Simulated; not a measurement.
SrB6:

```
Sr B
1.0
     4.19000    0.00000    0.00000
     0.00000    4.19000    0.00000
     0.00000    0.00000    4.19000
Sr B
1 6
Direct
  0.00000 0.00000 0.00000
  0.50000 0.79300 0.50000
  0.50000 0.20700 0.50000
  0.79300 0.50000 0.50000
  0.20700 0.50000 0.50000
  0.50000 0.50000 0.79300
  0.50000 0.50000 0.20700
```

Program: an electronic-structure code. Alike in all runs: task band structure; potentials or basis built-in PAW; no spin polarisation; cell as given; k mesh 6 × 6 × 6.

**Question.** Order these runs on this cell by their pressure, lowest first.
A. level PBEsol; cutoff (eV) 420; smearing fixed; level pbesol; run kind scf
B. level LDA; cutoff (eV) 420; smearing fermi-dirac 0.05 eV; points for each segment of the path 10
C. level r2SCAN; cutoff (eV) 500; smearing fixed; level r2scan; run kind scf

**Answer.** B (-4.7 GPa), A (-0.5 GPa), C (1.1 GPa).

Caveats: the PAW data sets come from PBE, with cores solved anew for the run's functional, which leaves a small shift of forces and pressure.

Not every run made on this cell is shown here.

Time and hardware: 3 timed runs behind this (inputs of 7 atoms) needed 1.4 to 2.7 s of wall time each, on 2 to 4 threads of AMD EPYC 7R13 (Zen 3) or Intel Xeon Platinum 8375C (Ice Lake). The hosts were shared with other jobs. The program was a development build.
